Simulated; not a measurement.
Runs of the program on CuPd. It takes space group Cmmm (No. 65, orthorhombic). The conventional cell has a = 3.035 Å, b = 4.394 Å, c = 4.188 Å, α = 90.00°, β = 90.00°, γ = 90.00°. Pd (site symmetry mmm) is surrounded by 4 Cu at 2.59 Å and 4 Pd at 2.67 Å. Cu (site symmetry mmm) has 4 Pd at 2.59 Å and 4 Cu at 2.67 Å as nearest neighbours. The cell comes from a database or a generator and needn't be the stable form of this composition.

```tsv
task	level	potentials or basis	spin	k mesh	cutoff (eV)	basis error allowed	pressure (GPa)
band structure	PBEsol	all-electron LAPW, inner shells corrected to Dirac's equation	off	11 × 11 × 7	297	0.001 eV/atom	-8.4
band structure	PBEsol	all-electron LAPW, scalar-relativistic	off	8 × 8 × 5	297	0.001 eV/atom	-8.4
band structure	PBEsol	all-electron LAPW, scalar-relativistic	off	11 × 11 × 7	297	0.001 eV/atom	-8.5
band structure	PBEsol	all-electron LAPW, relativistic spinors	SOC, no magnetisation	8 × 8 × 5	297	0.001 eV/atom	-8.4
band structure	PBEsol	all-electron PAW datasets made for the crystal	off	11 × 11 × 7	300	-	-8.5
band structure	LDA	all-electron LAPW, scalar-relativistic	off	11 × 11 × 7	297	0.001 eV/atom	-13.8
band structure	PBEsol	all-electron LAPW, non-relativistic	off	11 × 11 × 7	297	0.001 eV/atom	(a)
```

Alike in all rows: cell as given; smearing fermi-dirac 0.05 eV.

Problem. Fill in the values left out.

Solution. (a) -2.0.

Caveats: the k mesh is thin for a metal, which can move the energy by tens of meV per atom (some runs); relativity is left out, which matters for the heavier elements (some runs).

Not every run made on this cell is shown here.

Wall times with 2 atoms in the input: LDA band structure, 34 s; PBEsol band structure (5 runs), 34 s to 2.4 min each; PBEsol band structure with spin-orbit coupling, 5.2 min. They ran on one thread of Intel Xeon Platinum 8488C (Sapphire Rapids) or Intel Xeon at 2.5 GHz (Skylake/Cascade Lake). Launch command: `dft run input.yaml --threads 1 --pin off --max-ram 3072MiB --backend cpu --events-out ev --progress --plain --runs-dir out`. This isn't a like-for-like benchmark. The hosts were shared, and the program was a development build.
